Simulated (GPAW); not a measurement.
Set up this calculation in GPAW 26.7.0, as an ASE script.

```
Task                : relaxation of cell and atoms
Functional          : PBEsol
Potentials or basis : PAW data sets generated in the run's folder for this functional
Cutoff              : 600 eV
Basis               : pw
k mesh              : 5 × 5 × 6
Occupations         : fermi-dirac, width 0.05 eV
Spin                : no spin polarisation
Target pressure     : 5 GPa
Maxiter             : 150
Optimizer           : BFGS
Fmax                : 0.02 eV/Å
Max steps           : 60
Target pressure     : 5 GPa
Convergence         : density=1e-05 forces=0.0001
```

Crystal: Ti.

```xyz
3
Lattice="4.5674 0.0000 0.0000 -2.2837 3.9555 0.0000 0.0000 0.0000 2.8262" Properties=species:S:1:pos:R:3 pbc="T T T"
Ti    2.2837    1.3185    1.4131
Ti    0.0000    2.6370    1.4131
Ti    0.0000    0.0000    0.0000
```

This isn't the form of Ti at room conditions, which is hcp.

The input as run:

run.py

```python
from ase import Atoms
from ase.filters import FrechetCellFilter
from ase.io import write
from ase.optimize import BFGS
from ase.units import GPa
from gpaw import GPAW, PW, setup_paths

setup_paths.insert(0, '.')

atoms = Atoms(['Ti', 'Ti', 'Ti'],
              cell=[[4.5673748306, 0.0, 0.0],
                    [-2.2836874153, 3.9554626319, 0.0],
                    [0.0, 0.0, 2.82624427]],
              scaled_positions=[[0.6666666667, 0.3333333333, 0.5],
                                [0.3333333333, 0.6666666667, 0.5],
                                [0.0, 0.0, 0.0]],
              pbc=True)

calc = GPAW(mode=PW(600),
            xc='PBEsol',
            kpts={'size': (5, 5, 6), 'gamma': True},
            occupations={'name': 'fermi-dirac', 'width': 0.05},
            nbands=34,
            convergence={'density': 1e-05, 'forces': 0.0001},
            maxiter=150,
            txt='gpaw.txt')
atoms.calc = calc
opt = BFGS(FrechetCellFilter(atoms, scalar_pressure=5 * GPa), trajectory='relax.traj', logfile='-')
done = opt.run(fmax=0.02, steps=60)
calc.write('gs.gpw')
write('result.traj', atoms)
print('Converged:', done)
print('Cell:', atoms.cell.cellpar().round(4))
print('Volume:', round(atoms.get_volume(), 4))
print(atoms.get_scaled_positions().round(5))
```

Potentials or basis: PAW data sets generated in the run's folder for this functional, pw.

Launch:

```sh
$ gpaw-setup -f PBEsol Ti
$ OMP_NUM_THREADS=1 python run.py
```

Results of the run:

```json
{
 "Relaxed volume": "15.79 Å³/atom",
 "Relaxed cell": "a = 4.445 Å, b = 4.445 Å, c = 2.769 Å, α = 90.00°, β = 90.00°, γ = 120.00°",
 "Space group after relaxing (to 0.05 Å)": "P6/mmm (No. 191)",
 "Energy change on relaxing (the enthalpy is what falls)": "+7.1 meV/atom",
 "Ionic steps": "6",
 "Pressure after relaxing": "4.9 GPa",
 "Band gap on the k mesh": "none (metal or under the smearing width)"
}
```

Caveat: the k mesh is coarse (spacing up to 0.37 Å⁻¹), so the values aren't converged; the real-space grid changes only in steps as the cell moves.

Wall time 2.3 min on 1 thread of Arm Neoverse V1, with other jobs on the host, peak memory 0.26 GiB.
